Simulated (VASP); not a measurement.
# ScF3 in VASP: one cell, several levels of theory

What does VASP give for the known phase of ScF3 with 4 atoms a cell, the cell held fixed? Runs: PBE, r2SCAN. The results are then set beside those of the unnamed code for the same cell.

The runs shown are made with VASP 6.6.1. PAW datasets, plane waves. Computed at 0 K without zero-point motion; spin polarisation is off.

## Step 1: Starting point

The cell comes from an earlier relaxation with r2SCAN in another program.

The symmetry is Pm-3m (No. 221, cubic); a = 4.030 Å in the conventional setting, 16.36 Å³ an atom. Sc has 6 F at 2.01 Å; F has 2 Sc at 2.01 Å.

The structure in full:

```cif
data_structure
_symmetry_space_group_name_H-M 'Pm-3m'
_symmetry_Int_Tables_number 221
_cell_length_a 4.0298
_cell_length_b 4.0298
_cell_length_c 4.0298
_cell_angle_alpha 90.000
_cell_angle_beta 90.000
_cell_angle_gamma 90.000
_cell_volume 65.44
loop_
_atom_site_label
_atom_site_type_symbol
_atom_site_symmetry_multiplicity
_atom_site_Wyckoff_symbol
_atom_site_fract_x
_atom_site_fract_y
_atom_site_fract_z
_atom_site_occupancy
Sc1 Sc 1 a 0.00000 0.00000 0.00000 1
F1 F 3 d 0.50000 0.00000 0.00000 1
```

## Step 2: PBE

The input, INCAR:

```
ENCUT = 520.000000
SIGMA = 0.020000
EDIFF = 1.00e-07
GGA = PE
PREC = Accurate
IBRION = -1
ISIF = 2
ISMEAR = -1
NBANDS = 24
NELM = 120
NSW = 0
LASPH = .TRUE.
LCHARG = .TRUE.
LELF = .TRUE.
LWAVE = .FALSE.
LREAL = .FALSE.
```

The input, KPOINTS:

```
KPOINTS created by Atomic Simulation Environment
0
Gamma
6 6 6
0 0 0
```

The input, KPOINTS_OPT:

```
special points
4
Reciprocal
0.0000000000 0.0000000000 0.0000000000 1
0.0000000000 0.5000000000 0.0000000000 1
0.5000000000 0.5000000000 0.0000000000 1
0.5000000000 0.5000000000 0.5000000000 1
```

The input, POSCAR:

```
Sc F
 1.0000000000000000
     4.0297560032966935   -0.0000000000000000   -0.0000000000000000
    -0.0000000000000000    4.0297560032966935   -0.0000000000000000
    -0.0000000000000000   -0.0000000000000000    4.0297560032966935
 Sc  F
   1   3
Cartesian
 -0.0000000000000000 -0.0000000000000000 -0.0000000000000000
  2.0148780016483467 -0.0000000000000000 -0.0000000000000000
 -0.0000000000000000  2.0148780016483467 -0.0000000000000000
 -0.0000000000000000 -0.0000000000000000  2.0148780016483467
```

Potentials: the recommended PBE PAW datasets, 32 valence electrons in the neutral cell.

Command:

```bash
mpirun -np 1 vasp_std
```

Printed to the terminal (iteration lines stand in OSZICAR):

```text
POSCAR found type information on POSCAR ScF
 POSCAR found :  2 types and       4 ions
 LDA part: xc-table for (Slater+PW92), standard interpolation
 POSCAR, INCAR and KPOINTS ok, starting setup
 FFT: planning ... GRIDC
 FFT: planning ... GRID_SOFT
 FFT: planning ... GRID
 WAVECAR not read
 entering main loop
 Start KPOINTS_OPT (optional k-point list driver)
k-point batch [1-4\4]
```

OSZICAR:

```text
N       E                     dE             d eps       ncg     rms          rms(c)
DAV:   1     0.394907470285E+03    0.39491E+03   -0.15286E+04   968   0.135E+03
DAV:   2     0.116924529516E+01   -0.39374E+03   -0.36763E+03  1216   0.419E+02
DAV:   3    -0.313911834841E+02   -0.32560E+02   -0.32276E+02  1280   0.144E+02
DAV:   4    -0.322159893085E+02   -0.82481E+00   -0.82444E+00  1112   0.224E+01
DAV:   5    -0.322383755340E+02   -0.22386E-01   -0.22384E-01  1376   0.369E+00    0.161E+01
DAV:   6    -0.276027157104E+02    0.46357E+01   -0.13084E+01  1408   0.468E+01    0.693E+00
DAV:   7    -0.275571490987E+02    0.45567E-01   -0.86129E-01  1216   0.693E+00    0.404E+00
DAV:   8    -0.275374278031E+02    0.19721E-01   -0.27506E-01  1360   0.519E+00    0.828E-01
DAV:   9    -0.275451065285E+02   -0.76787E-02   -0.22342E-01  1352   0.338E+00    0.118E+00
DAV:  10    -0.275283173905E+02    0.16789E-01   -0.72401E-02  1288   0.253E+00    0.162E-01
DAV:  11    -0.275284736628E+02   -0.15627E-03   -0.23022E-03  1312   0.794E-01    0.113E-01
DAV:  12    -0.275283139983E+02    0.15966E-03   -0.21786E-04  1160   0.291E-01    0.963E-03
DAV:  13    -0.275283182518E+02   -0.42535E-05   -0.42256E-05  1400   0.598E-02    0.136E-02
DAV:  14    -0.275283165161E+02    0.17358E-05   -0.15226E-05  1280   0.372E-02    0.284E-03
DAV:  15    -0.275283167211E+02   -0.20505E-06   -0.67604E-07  1352   0.108E-02    0.300E-04
DAV:  16    -0.275283167006E+02    0.20536E-07   -0.24366E-08   752   0.128E-03
   1 F= -.27528317E+02 E0= -.27528317E+02  d E =-.216492E-13
       N       E                     dE             ncg
DAV:   1     0.665934997438E+03   -0.32811E+04      192
DAV:   2    -0.814259253660E+03   -0.14802E+04      208
DAV:   3    -0.968753216308E+03   -0.15449E+03      224
DAV:   4    -0.973329336477E+03   -0.45761E+01      240
DAV:   5    -0.973528627779E+03   -0.19929E+00      256
DAV:   6    -0.973533938382E+03   -0.53106E-02      256
DAV:   7    -0.973533949716E+03   -0.11334E-04      264
DAV:   8    -0.973533949836E+03   -0.12058E-06      216
DAV:   9    -0.973533949838E+03   -0.12983E-08      136
```

The lines after F= are the extra pass for the points of KPOINTS_OPT, at fixed density; their E is not a total energy.

OUTCAR, selected sections:

```text
k-points           NKPTS =     20   k-points in BZ     NKDIM =     20   number of bands    NBANDS=     24

   NELECT =      32.0000    total number of electrons

   dimension x,y,z NGX =    30 NGY =   30 NGZ =   30
   dimension x,y,z NGXF=    60 NGYF=   60 NGZF=   60

  energy-cutoff  :      520.00
  volume of cell :       65.44
      direct lattice vectors                 reciprocal lattice vectors
     4.029756003  0.000000000  0.000000000     0.248153982  0.000000000  0.000000000
     0.000000000  4.029756003  0.000000000     0.000000000  0.248153982  0.000000000
     0.000000000  0.000000000  4.029756003     0.000000000  0.000000000  0.248153982

 k-points in reciprocal lattice and weights: KPOINTS created by Atomic Simulation Env
   0.00000000  0.00000000  0.00000000       0.005
   0.16666667  0.00000000  0.00000000       0.028
   0.33333333  0.00000000  0.00000000       0.028
   0.50000000  0.00000000  0.00000000       0.014
   0.16666667  0.16666667  0.00000000       0.056
   0.33333333  0.16666667  0.00000000       0.111
   0.50000000  0.16666667  0.00000000       0.056
   0.33333333  0.33333333  0.00000000       0.056
[... 12 more k-points ...]

 E-fermi :  -2.9754

 k-point     1 :       0.0000    0.0000    0.0000
  band No.  band energies     occupation
      1     -49.5903      2.00000
      2     -28.2464      2.00000
      3     -28.2464      2.00000
      4     -28.2464      2.00000
      5     -23.5963      2.00000
      6     -23.3324      2.00000
      7     -23.3324      2.00000
      8      -5.2673      2.00000
      9      -5.2673      2.00000
     10      -5.2673      2.00000
     11      -4.1170      2.00000
     12      -4.1170      2.00000
     13      -4.1170      2.00000
     14      -4.0725      2.00000
     15      -4.0725      2.00000
     16      -4.0725      2.00000
     17       2.6954      0.00000
     18       2.6954      0.00000
     19       2.6954      0.00000
     20       4.2794      0.00000
     21       4.2794      0.00000
     22       4.3066      0.00000
     23      12.6012      0.00000
     24      12.6012      0.00000

 k-point     2 :       0.1667    0.0000    0.0000
  band No.  band energies     occupation
      1     -49.5891      2.00000
      2     -28.3562      2.00000
      3     -28.2454      2.00000
      4     -28.2454      2.00000
      5     -23.5413      2.00000
      6     -23.3312      2.00000
      7     -23.1734      2.00000
      8      -5.5461      2.00000
      9      -5.2355      2.00000
     10      -5.2355      2.00000
     11      -4.3413      2.00000
     12      -4.2305      2.00000
     13      -4.2305      2.00000
     14      -4.1465      2.00000
     15      -4.0853      2.00000
     16      -4.0853      2.00000
     17       2.7045      0.00000
     18       2.9095      0.00000
     19       2.9095      0.00000
     20       4.2860      0.00000
     21       4.5621      0.00000
     22       4.8479      0.00000
     23      11.0259      0.00000
     24      12.8677      0.00000

 k-point     3 :       0.3333    0.0000    0.0000
  band No.  band energies     occupation
      1     -49.5869      2.00000
      2     -28.5557      2.00000
      3     -28.2435      2.00000
      4     -28.2435      2.00000
      5     -23.5094      2.00000
      6     -23.3287      2.00000
      7     -22.7895      2.00000
      8      -6.2193      2.00000
      9      -5.1434      2.00000
     10      -5.1434      2.00000
     11      -4.6527      2.00000
     12      -4.5005      2.00000
     13      -4.5005      2.00000
     14      -4.2048      2.00000
     15      -4.0828      2.00000
     16      -4.0828      2.00000
     17       2.7229      0.00000
     18       3.3347      0.00000
     19       3.3347      0.00000
     20       4.2988      0.00000
     21       5.1764      0.00000
     22       5.9711      0.00000
     23       9.2066      0.00000
     24      13.4782      0.00000

 k-point     4 :       0.5000    0.0000    0.0000
  band No.  band energies     occupation
      1     -49.5858      2.00000
      2     -28.6472      2.00000
      3     -28.2424      2.00000
      4     -28.2424      2.00000
      5     -23.5017      2.00000
      6     -23.3275      2.00000
      7     -22.5913      2.00000
      8      -6.5734      2.00000
      9      -5.0603      2.00000
     10      -5.0603      2.00000
     11      -4.7528      2.00000
     12      -4.6677      2.00000
     13      -4.6677      2.00000
     14      -4.2335      2.00000
     15      -4.0808      2.00000
     16      -4.0808      2.00000
     17       2.7322      0.00000
     18       3.5472      0.00000
     19       3.5472      0.00000
     20       4.3050      0.00000
     21       5.5406      0.00000
     22       6.8204      0.00000
     23       8.0803      0.00000
     24      13.8403      0.00000

 k-point     5 :       0.1667    0.1667    0.0000
  band No.  band energies     occupation
      1     -49.5880      2.00000
      2     -28.3562      2.00000
      3     -28.3541      2.00000
      4     -28.2445      2.00000
      5     -23.4748      2.00000
      6     -23.2154      2.00000
      7     -23.1407      2.00000
      8      -5.5490      2.00000
      9      -5.5056      2.00000
     10      -5.2047      2.00000
     11      -4.6367      2.00000
     12      -4.2703      2.00000
     13      -4.2605      2.00000
     14      -4.2344      2.00000
     15      -4.1790      2.00000
     16      -4.0263      2.00000
     17       2.9100      0.00000
     18       2.9264      0.00000
     19       3.1033      0.00000
     20       4.4761      0.00000
     21       4.9752      0.00000
     22       5.0674      0.00000
     23      11.0924      0.00000
     24      11.4401      0.00000

 k-point     6 :       0.3333    0.1667    0.0000
  band No.  band energies     occupation
      1     -49.5858      2.00000
      2     -28.5545      2.00000
      3     -28.3531      2.00000
      4     -28.2425      2.00000
      5     -23.4440      2.00000
      6     -23.1810      2.00000
      7     -22.7879      2.00000
      8      -6.2131      2.00000
      9      -5.4749      2.00000
     10      -5.1153      2.00000
     11      -5.0385      2.00000
     12      -4.4985      2.00000
     13      -4.4402      2.00000
     14      -4.2415      2.00000
     15      -4.2036      2.00000
     16      -3.9753      2.00000
     17       2.9356      0.00000
     18       3.3430      0.00000
     19       3.4993      0.00000
     20       4.5700      0.00000
     21       5.5270      0.00000
     22       6.1598      0.00000
     23       9.4182      0.00000
     24      11.8985      0.00000

 k-point     7 :       0.5000    0.1667    0.0000
  band No.  band energies     occupation
      1     -49.5847      2.00000
      2     -28.6460      2.00000
      3     -28.3520      2.00000
      4     -28.2415      2.00000
      5     -23.4379      2.00000
      6     -23.1782      2.00000
      7     -22.5902      2.00000
      8      -6.5706      2.00000
      9      -5.4214      2.00000
     10      -5.2140      2.00000
     11      -5.0333      2.00000
     12      -4.6625      2.00000
     13      -4.5092      2.00000
     14      -4.2377      2.00000
     15      -4.2026      2.00000
     16      -3.9716      2.00000
     17       2.9446      0.00000
     18       3.5553      0.00000
     19       3.7012      0.00000
     20       4.5902      0.00000
     21       5.8528      0.00000
     22       7.0441      0.00000
     23       8.2742      0.00000
     24      12.4603      0.00000

 k-point     8 :       0.3333    0.3333    0.0000
  band No.  band energies     occupation
      1     -49.5836      2.00000
      2     -28.5530      2.00000
      3     -28.5512      2.00000
      4     -28.2405      2.00000
      5     -23.4184      2.00000
      6     -22.8073      2.00000
      7     -22.7682      2.00000
      8      -6.2209      2.00000
      9      -6.1736      2.00000
     10      -5.4745      2.00000
     11      -5.0311      2.00000
     12      -4.5244      2.00000
     13      -4.4304      2.00000
     14      -4.4258      2.00000
     15      -4.4081      2.00000
     16      -3.7423      2.00000
     17       3.3511      0.00000
     18       3.3678      0.00000
     19       3.8443      0.00000
     20       4.8131      0.00000
     21       6.3190      0.00000
     22       6.8492      0.00000
     23       9.8329      0.00000
     24      10.2598      0.00000

[... the tables of k-points 9 to 20 left out ...]

  Total        1.1654051      1.1654051      1.1654051     -0.0000000     -0.0000000      0.0000000
  in kB       28.5332496     28.5332496     28.5332496     -0.0000000     -0.0000000      0.0000000
  external PRESSURE =      28.5332496 kB  Pullay stress =       0.0000000 kB

 POSITION                                       TOTAL-FORCE (eV/Angst)
 -----------------------------------------------------------------------------------
      0.00000      0.00000      0.00000         0.000000      0.000000      0.000000
      2.01488      0.00000      0.00000         0.000000      0.000000      0.000000
      0.00000      2.01488      0.00000         0.000000      0.000000      0.000000
      0.00000      0.00000      2.01488         0.000000      0.000000      0.000000
 -----------------------------------------------------------------------------------
    total drift:                                0.000000      0.000000      0.000000

  FREE ENERGIE OF THE ION-ELECTRON SYSTEM (eV)
  ---------------------------------------------------
  free  energy   TOTEN  =       -27.5283167006 eV

  energy  without entropy=      -27.5283167006  energy(sigma->0) =      -27.52831670
```

Hardware: 1 MPI rank of Intel Xeon Platinum 8488C, shared host.

The levels at the points of KPOINTS_OPT are read from vasprun.xml.

Levels at the named points, in eV from the top of band v (v: the last filled band by count, c: the next):

```tsv
point	v−1	v	c	c+1
Γ	-0.52	-0.52	6.25	6.25
X	-0.52	-0.52	6.29	7.10
M	-0.91	0.00	7.14	7.14
R	0.00	0.00	7.79	7.79
```

PBE gives an indirect gap of 6.25 eV, from R to Γ; the least direct gap is 6.77 eV. The pressure is 2.85 GPa; the forces vanish within 0.01 eV/Å.

Density in a lattice plane of the grid's cell (edges 4.03 and 4.03 Å, at 1.000 of the third edge), which holds Sc and F.

Ten even steps from '0' (0.01 e/Å³) to '9' (14.01 e/Å³):
```
654210000246864200001245
432100000123432100000123
211000000001110000000011
000000000000000000000000
000000000000000000000000
000000000000000000000000
110000000000000000000001
432100000000000000000123
864200000000000000000246
985210000000000000001258
864200000000000000000246
432100000000000000000123
110000000000000000000001
000000000000000000000000
000000000000000000000000
000000000000000000000000
211000000001110000000011
432100000123432100000123
654210000246864200001245
764310001258985210001346
```
Columns run along the first of these edges and rows up along the second, over one cell in 24 and 20 even steps from the bottom left corner. Atoms in the plane (fractional): Sc at (1.00, 1.00), F at (0.50, 1.00), F at (0.00, 0.50).

ELF in the same plane.

Values, 12 rows by 12 columns:
```
0.82 0.78 0.55 0.16 0.68 0.80 0.74 0.80 0.68 0.16 0.55 0.78
0.64 0.55 0.23 0.08 0.48 0.76 0.80 0.76 0.48 0.08 0.23 0.55
0.21 0.16 0.08 0.03 0.14 0.43 0.54 0.43 0.14 0.03 0.08 0.16
0.72 0.68 0.48 0.14 0.02 0.06 0.14 0.06 0.02 0.14 0.48 0.68
0.72 0.80 0.76 0.43 0.06 0.01 0.01 0.01 0.06 0.43 0.76 0.80
0.48 0.74 0.80 0.54 0.14 0.01 0.00 0.01 0.14 0.54 0.80 0.74
0.72 0.80 0.76 0.43 0.06 0.01 0.01 0.01 0.06 0.43 0.76 0.80
0.72 0.68 0.48 0.14 0.02 0.06 0.14 0.06 0.02 0.14 0.48 0.68
0.21 0.16 0.08 0.03 0.14 0.43 0.54 0.43 0.14 0.03 0.08 0.16
0.64 0.55 0.23 0.08 0.48 0.76 0.80 0.76 0.48 0.08 0.23 0.55
0.82 0.78 0.55 0.16 0.68 0.80 0.74 0.80 0.68 0.16 0.55 0.78
0.86 0.82 0.64 0.21 0.72 0.72 0.48 0.72 0.72 0.21 0.64 0.82
```
Columns run along the first of these edges and rows up along the second, over one cell in 12 and 12 even steps from the bottom left corner. Atoms in the plane (fractional): Sc at (1.00, 1.00), F at (0.50, 1.00), F at (0.00, 0.50).

Both are smooth fields of the valence electrons: close to the nuclei they are not physical.

Maxima of ELF outside the ion cores: 0.83 in the shell around F, 0.5 Å from F.

(Continued in part 2 of 2.)

Wall times with 4 atoms in the input: PBE single point, 40 s; r2SCAN single point, 1.8 min. They ran on one MPI rank of Intel Xeon Platinum 8488C. The times give a sense of scale, and aren't a controlled comparison. The machines were shared, so the times are rough.
